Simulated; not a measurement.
Input file:

```yaml
crystal:
  lattice:
    - [0.0, 2.9884780509, 2.9884780509]
    - [2.9884780509, 0.0, 2.9884780509]
    - [2.9884780509, 2.9884780509, 0.0]
  atoms:
    - { symbol: "Y", position: [0.5, 0.5, 0.5] }
    - { symbol: Te, position: [0.0, 0.0, 0.0] }
basis:
  ecutwfc: 420
kpoints:
  mp_grid: { grid: [12, 12, 12] }
hamiltonian:
  xc: pbe
scf:
  occupations: { method: gaussian, width: 0.1 }
output:
  forces: true
  stress: true
  eigenvalues: true
  write_density: true
  write_potential: true
  elf: true
  volumetric_format: npy
```

Launched with
```bash
dft run input.yaml --threads 1 --pin off --max-ram 2560MiB --backend cpu --events-out ev --progress --plain --runs-dir out
```

Level of theory: DFT PBE, scalar-relativistic, plane waves, PAW.

Abridged output:

```
Pseudopotentials: kind: paw
Pseudopotential: Y, paw, valence charge 11, recommended cutoff 420 eV (normal)
Pseudopotential: Te, paw, valence charge 16, recommended cutoff 420 eV (normal)
Functional definition: PBE
Crystal: 2 atoms, lattice volume = 53.380 Å³
Basis set: ecut = 420 eV, 1037 PW (Γ), exchange–correlation on 60×60×60 points (8 copies of the dense FFT grid, shifted against one another)
Bands: 18, of which v1, the nominal top of the filled ones, is band 14 counted from 1 (13 counted from 0)
Symmetry: 48 space group operations
Space group: Fm-3m (ITA 225), of the structure as read, at distance tolerance 3.8e-5 Å
k-points: 72 of 1728
Initial density: superposition of atomic densities (neutral atoms: chi_scale 0, normalization atom), corrected by the library's trained network
Initial wavefunctions: pseudopotential atomic-orbital guess
Functional: x = pbe(κ = 0.804, μ = 0.21951497), c = pbe(β = 0.06672455)
SCF iter   1: F=—  HF=-10831.166185 eV  |F-HF|=—  |Δ(HF+E_count)|=         —  Δρ=1.19e-3  dr2=1.08e-3  ethr=1.77e-3  ⟨swp⟩=5.7  Hψ=6613  notcnv=0
SCF iter   2: F=—  HF=-10831.164970 eV  |F-HF|=—  |Δ(HF+E_count)|=   1.22e-3  Δρ=5.16e-4  dr2=1.36e-4  ethr=4.01e-6  ⟨swp⟩=2.0  Hψ=2787  notcnv=0
SCF iter   3: F=—  HF=-10831.165003 eV  |F-HF|=—  |Δ(HF+E_count)|=   3.28e-5  Δρ=1.40e-4  dr2=9.10e-6  ethr=5.03e-7  ⟨swp⟩=2.0  Hψ=2177  notcnv=0
SCF iter   4: F=—  HF=-10831.165003 eV  |F-HF|=—  |Δ(HF+E_count)|=   7.36e-7  Δρ=5.24e-5  dr2=1.52e-6  ethr=3.37e-8  ⟨swp⟩=2.0  Hψ=2187  notcnv=0
SCF iter   5: F=—  HF=-10831.165004 eV  |F-HF|=—  |Δ(HF+E_count)|=   6.48e-7  Δρ=1.44e-5  dr2=1.42e-7  ethr=5.64e-9  ⟨swp⟩=2.0  Hψ=1629  notcnv=0
SCF iter   6: F=-10831.165004 eV  HF=-10831.165004 eV  |F-HF|=3.06e-9  |Δ(HF+E_count)|=   7.58e-9  Δρ=3.17e-6  dr2=2.68e-9  ethr=3.70e-10  ⟨swp⟩=10.4  Hψ=8852  notcnv=0
SCF 1 converged in 6 iterations: F = -10831.165004 eV  dr2 = 2.68e-9
SCF converged after 6 iterations
Free energy (F): -10831.165004 eV
Harris-Foulkes:  -10831.165004 eV  (|F-HF|=3.06e-9)
Internal energy: -10831.162035 eV  (E = F + TS)
E sigma→0 (E₀):  -10831.163520 eV
Entropy (-TS):   -0.002969 eV (-1.484 meV/atom)
Fermi energy:    13.205208 eV
--- Per-component energies (eV) ---
  E_band       = -304.818951
  E_kinetic    = 491.285270
  E_local      = -1664.276049  (includes V_loc(G=0)·N_el)
  E_nonlocal   = -259.553387
  E_hartree    = 934.861966
  E_xc         = -300.514910
  E_vxc        = -307.280026  (∫ρ·V_xc dr)
  E_paw        = -7488.760967  (= ΣΔE_a)
  E_vpaw       = -434.718006  (= ΣTr[D̂ρ^β])
  E_aug_tail   = -0.000188  (compensation charges beyond the density's cutoff)
  E_ewald      = -2544.203770
  E_smearing   = -0.002969  (= −TS)
--- Forces (eV/Å), atoms counted from 1 ---
  atom   1  Y      0.00000000     0.00000000     0.00000000
  atom   2  Te     0.00000000     0.00000000     0.00000000
--- Stress (GPa, compression-positive) ---
        7.196304       0.000000       0.000000
        0.000000       7.196304       0.000000
        0.000000       0.000000       7.196304
  P = ⅓ Tr σ = 7.1963 GPa (71.963 kbar)
--- Band table (eV; the first three rows and the last of 72) ---
  k-point 0: bands = ["-30.4084", "-24.7307", "-24.7307", "-24.6983", "-24.6983", "-24.6983", "-10.4312", "-10.4312", "-10.4312", "-0.2948", "11.0390", "11.0390", "11.0390", "12.8726", "12.8726", "12.8726", "13.5514", "13.5514"]
  k-point 1: bands = ["-30.4078", "-24.7308", "-24.7308", "-24.6982", "-24.6981", "-24.6981", "-10.4442", "-10.4313", "-10.4313", "-0.2231", "10.4726", "10.7364", "10.7364", "13.0057", "13.0057", "13.0471", "13.9405", "13.9405"]
  k-point 2: bands = ["-30.4061", "-24.7310", "-24.7310", "-24.6981", "-24.6979", "-24.6979", "-10.4793", "-10.4316", "-10.4316", "-0.0193", "9.4142", "10.1691", "10.1691", "13.2353", "13.3011", "13.3011", "14.8574", "14.8574"]
  k-point 71: bands = ["-30.3979", "-24.7307", "-24.7269", "-24.6972", "-24.6972", "-24.6953", "-10.5271", "-10.5271", "-10.4896", "0.8253", "8.4231", "8.4231", "8.4728", "14.0370", "14.0370", "14.8621", "15.9510", "16.1109"]
```

The run converged.

The run took 3.5 s on 1 thread of Arm Neoverse V2 (shared host), peak memory 0.36 GiB.